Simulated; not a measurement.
Runs of the program on BiBrO. It takes space group P4/nmm (No. 129, tetragonal). Conventional cell: a = 3.916 Å, b = 3.916 Å, c = 8.077 Å, α = 90.00°, β = 90.00°, γ = 90.00°. Around Bi (site symmetry 4mm) lie 4 O at 2.32 Å. Br (site symmetry 4mm) has 4 Bi at 3.18 Å and 4 O at 3.42 Å as nearest neighbours. O (site symmetry -4m2) is surrounded by 4 Bi at 2.32 Å.

| task | level | spin | cell | k mesh | points for each segment of the path | gap on the mesh (eV) | pressure (GPa) | relaxed volume (Å³/atom) | largest force (eV/Å) |
| --- | --- | --- | --- | --- | --- | --- | --- | --- | --- |
| band structure | LDA | off | as given | 7 × 7 × 4 | 14 | (a) | -2.6 | - | 0.19 |
| relaxation of cell and atoms | LDA | off | relaxed | 7 × 7 × 4 | - | 2.04 | 0.0 | (c) | - |
| band structure | PBE | SOC, no magnetisation | as given | 5 × 5 × 3 | 14 | (b) | 4.3 | - | 0.53 |
| band structure | PBEsol | off | as given | 7 × 7 × 4 | 14 | 2.08 | 0.0 | - | 0.16 |
| band structure | LDA | SOC, no magnetisation | as given | 5 × 5 × 3 | 14 | 1.73 | -2.2 | - | 0.19 |
| relaxation of cell and atoms | PBEsol | off | relaxed | 7 × 7 × 4 | - | 2.13 | 0.0 | 21.06 | - |

Alike in all rows: potentials or basis built-in PAW; cutoff (eV) 420; smearing fermi-dirac 0.05 eV.

Question: Estimate the missing entries.

Answer: (a) 2.05; (b) 1.87; (c) 19.83.

Caveats: the PAW data sets come from PBE, with cores solved anew for the run's functional, which leaves a small shift of forces and pressure (some runs); spin-orbit coupling is left out, which as a rule narrows the gap of such compounds by several tenths of an eV (some runs); odd divisions of the mesh miss points on the zone boundary, where band edges often lie, so the gap on the mesh can be too wide (some runs); the plane-wave basis is chosen anew once the cell has moved, so the energies of steps on either side of that aren't comparable (some runs).

A k mesh can miss the band edges, and rows without SOC leave out spin-orbit coupling on Bi, Br.

Wall time of the runs with 6 atoms in the input: LDA band structure, 15 s; PBEsol band structure, 15 s; PBEsol cell relaxation, 29 s; LDA cell relaxation, 35 s; LDA band structure with spin-orbit coupling, 3.8 min; PBE band structure with spin-orbit coupling, 3.9 min. They ran on 2 threads of Arm Neoverse V1. Launch command: `dft run input.yaml --threads 2 --pin off --max-ram 5632MiB --backend cpu --events-out ev --progress --plain --runs-dir out`. Each time covers all that its run computed. The hosts were shared with other jobs. The program was a development build.
